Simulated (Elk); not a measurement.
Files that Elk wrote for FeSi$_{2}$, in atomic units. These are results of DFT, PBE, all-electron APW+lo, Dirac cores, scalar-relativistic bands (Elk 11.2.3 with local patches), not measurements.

```xyz
3
Lattice="2.6840 0.0000 0.0000 0.0000 2.6840 0.0000 0.0000 0.0000 5.1280" Properties=species:S:1:pos:R:3 pbc="T T T"
Fe    0.0000    0.0000    0.0000
Si    1.3420    1.3420    1.3846
Si    1.3420    1.3420    3.7434
```

The geometry is COD entry 9016134, unchecked; take it as a test cell. It differs from other determinations.

The runs use a Γ-centred 11×11×6 k mesh, Fermi–Dirac smearing of 0.0544 eV, R·Kmax = 8 on the mean sphere radius, lmax = 10, spin-polarised from start moments Fe1 up (the moments died away, and the run ended non-magnetic); local orbitals for empty d or f shells were added to the species files; no run of a second program bears this one out, and levels, gaps and moments can depend on Elk's basis and start.

EFG.OUT

```
(electric field gradient tensor is in Cartesian coordinates)
Species :    1 (Fe), atom :    1
 EFG tensor :
 -0.2143972322     -0.5960846871E-16 -0.3582531622E-16
 -0.5960846871E-16 -0.2143972322     -0.1440743200E-16
 -0.3582531622E-16 -0.1440743200E-16  0.4287944644    
 trace :  -0.5828670879E-14
 eigenvalues :
 -0.2143972322     -0.2143972322      0.4287944644    
Species :    2 (Si), atom :    1
 EFG tensor :
 -0.1333699708      0.1191740337E-16 -0.1572638791E-16
  0.1191740337E-16 -0.1333699708      0.1400385544E-16
 -0.1572638791E-16  0.1400385544E-16  0.2667399415    
 trace :  -0.1332267630E-14
 eigenvalues :
 -0.1333699708     -0.1333699708      0.2667399415    
Species :    2 (Si), atom :    2
 EFG tensor :
 -0.1333699708     -0.1240379974E-16 -0.4014130900E-16
 -0.1240379974E-16 -0.1333699708     -0.6749875872E-17
 -0.4014130900E-16 -0.6749875872E-17  0.2667399415    
 trace :  -0.1665334537E-14
 eigenvalues :
 -0.1333699708     -0.1333699708      0.2667399415
```

LSJ.OUT

```
Expectation values are computed only over the muffin-tin
Species : 1 (Fe)
 atom : 1
  L :  -0.2224890109E-17  0.6948867054E-18  0.4434784991E-15
  S :    0.000000000       0.000000000      0.4188036877E-04
  J :  -0.2224890109E-17  0.6948867054E-18  0.4188036877E-04
Species : 2 (Si)
 atom : 1
  L :  -0.1284211929E-18  0.6544740978E-18  0.1694065895E-20
  S :    0.000000000       0.000000000     -0.2159914155E-05
  J :  -0.1284211929E-18  0.6544740978E-18 -0.2159914155E-05
 atom : 2
  L :  -0.1284211929E-18  0.6544740978E-18 -0.6776263578E-20
  S :    0.000000000       0.000000000     -0.2159914155E-05
  J :  -0.1284211929E-18  0.6544740978E-18 -0.2159914155E-05
```

LINENGY.OUT

```
Species : 1 (Fe), atom : 1
 APW functions :
  l = 0, energy derivative = 0 :   0.1500000000    
  l = 1, energy derivative = 0 :   0.1500000000    
  l = 2, energy derivative = 0 :   0.1500000000    
  l = 3, energy derivative = 0 :   0.1500000000    
  l = 4, energy derivative = 0 :   0.1500000000    
  l = 5, energy derivative = 0 :   0.1500000000    
  l = 6, energy derivative = 0 :   0.1500000000    
  l = 7, energy derivative = 0 :   0.1500000000    
  l = 8, energy derivative = 0 :   0.1500000000    
  l = 9, energy derivative = 0 :   0.1500000000    
  l = 10, energy derivative = 0 :   0.1500000000    
 local-orbital functions :
  l.o. = 1, l = 0, energy derivative = 0 :   0.1500000000    
  l.o. = 1, l = 0, energy derivative = 1 :   0.1500000000    
  l.o. = 2, l = 1, energy derivative = 0 :   0.1500000000    
  l.o. = 2, l = 1, energy derivative = 1 :   0.1500000000    
  l.o. = 3, l = 2, energy derivative = 0 :   0.1500000000    
  l.o. = 3, l = 2, energy derivative = 1 :   0.1500000000    
  l.o. = 4, l = 0, energy derivative = 0 :   0.1500000000    
  l.o. = 4, l = 0, energy derivative = 0 :   -2.793302318    
  l.o. = 5, l = 1, energy derivative = 0 :   0.1500000000    
  l.o. = 5, l = 1, energy derivative = 0 :   -1.547103938    
  l.o. = 6, l = 2, energy derivative = 0 :   0.1500000000    
  l.o. = 6, l = 2, energy derivative = 0 :   0.4056455378    
  l.o. = 7, l = 2, energy derivative = 0 :   0.1500000000    
  l.o. = 7, l = 2, energy derivative = 1 :   0.1500000000    
  l.o. = 7, l = 2, energy derivative = 2 :   0.1500000000    
Species : 2 (Si), atom : 1
 APW functions :
  l = 0, energy derivative = 0 :   0.1500000000    
  l = 1, energy derivative = 0 :   0.1500000000    
  l = 2, energy derivative = 0 :   0.1500000000    
  l = 3, energy derivative = 0 :   0.1500000000    
  l = 4, energy derivative = 0 :   0.1500000000    
  l = 5, energy derivative = 0 :   0.1500000000    
  l = 6, energy derivative = 0 :   0.1500000000    
  l = 7, energy derivative = 0 :   0.1500000000    
  l = 8, energy derivative = 0 :   0.1500000000    
  l = 9, energy derivative = 0 :   0.1500000000    
  l = 10, energy derivative = 0 :   0.1500000000    
 local-orbital functions :
  l.o. = 1, l = 0, energy derivative = 0 :   0.1500000000    
  l.o. = 1, l = 0, energy derivative = 1 :   0.1500000000    
  l.o. = 2, l = 1, energy derivative = 0 :   0.1500000000    
  l.o. = 2, l = 1, energy derivative = 1 :   0.1500000000    
  l.o. = 3, l = 2, energy derivative = 0 :   0.3000000000    
  l.o. = 3, l = 2, energy derivative = 1 :   0.3000000000    
  l.o. = 4, l = 2, energy derivative = 0 :   0.3000000000    
  l.o. = 4, l = 2, energy derivative = 1 :   0.3000000000    
  l.o. = 4, l = 2, energy derivative = 2 :   0.3000000000    
Species : 2 (Si), atom : 2
 APW functions :
  l = 0, energy derivative = 0 :   0.1500000000    
  l = 1, energy derivative = 0 :   0.1500000000    
  l = 2, energy derivative = 0 :   0.1500000000    
  l = 3, energy derivative = 0 :   0.1500000000    
  l = 4, energy derivative = 0 :   0.1500000000    
  l = 5, energy derivative = 0 :   0.1500000000    
  l = 6, energy derivative = 0 :   0.1500000000    
  l = 7, energy derivative = 0 :   0.1500000000    
  l = 8, energy derivative = 0 :   0.1500000000    
  l = 9, energy derivative = 0 :   0.1500000000    
  l = 10, energy derivative = 0 :   0.1500000000    
 local-orbital functions :
  l.o. = 1, l = 0, energy derivative = 0 :   0.1500000000    
  l.o. = 1, l = 0, energy derivative = 1 :   0.1500000000    
  l.o. = 2, l = 1, energy derivative = 0 :   0.1500000000    
  l.o. = 2, l = 1, energy derivative = 1 :   0.1500000000    
  l.o. = 3, l = 2, energy derivative = 0 :   0.3000000000    
  l.o. = 3, l = 2, energy derivative = 1 :   0.3000000000    
  l.o. = 4, l = 2, energy derivative = 0 :   0.3000000000    
  l.o. = 4, l = 2, energy derivative = 1 :   0.3000000000    
  l.o. = 4, l = 2, energy derivative = 2 :   0.3000000000
```

**Question.** Convert the first atom's largest eigenvalue in EFG.OUT to Vzz in SI units.

**Answer.** Elk prints second derivatives of an electron's potential energy, so Vzz = −(0.4288) × 9.7174×10²¹ V/m² = -4.17×10²¹ V/m².

Time and hardware: the Elk run behind this (3 atoms in its input) needed 13 min (wall time) on one thread of Intel Xeon Platinum 8488C (Sapphire Rapids). Launch command: `OMP_NUM_THREADS=1 elk`. The host was shared with other jobs.
